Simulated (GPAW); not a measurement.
The system is SiC (Moissanite 3C).

```xyz
2
Lattice="3.0816 0.0000 0.0000 1.5408 2.6687 0.0000 1.5408 0.8896 2.5161" Properties=species:S:1:pos:R:3 pbc="T T T"
Si    0.0000    0.0000    0.0000
C     4.6224    2.6687    1.8871
```

Base run:

| Property | Result |
| --- | --- |
| Program | GPAW 26.7.0 |
| Functional | BEEF-vdW |
| Potentials or basis | GPAW PAW data sets (gpaw-data 1.2.1) |
| Cutoff | 800 eV |
| Basis | pw |
| k mesh | 10 × 10 × 10 |
| Occupations | fermi-dirac, width 0.05 eV |
| Spin | no spin polarisation |

Its results: band gap on the k mesh 1.56 eV, indirect (least direct gap 4.73 eV).

Problem. After a change of settings the same cell gave: band gap on the k mesh 1.21 eV, indirect (least direct gap 4.44 eV). Which change was it?
A. functional from BEEF-vdW to PW91; potentials or basis from GPAW PAW data sets (gpaw-data 1.2.1) to PAW data sets generated in the run's folder for this functional
B. functional from BEEF-vdW to revTPSS
C. functional from BEEF-vdW to SCAN; band points from 80 to 100

Solution. B.

Not every run made on this cell is shown here.

Time and hardware: 6 timed runs behind this (inputs of 2 atoms) took 22 s to 2.6 min of wall time each (median 34 s), on one thread of various Arm Neoverse and Intel Xeon processors. For example: PW91 band structure, 29 s; SCAN band structure, 2.6 min. Each time covers all that its run computed. The hosts were shared, so the times are rough.
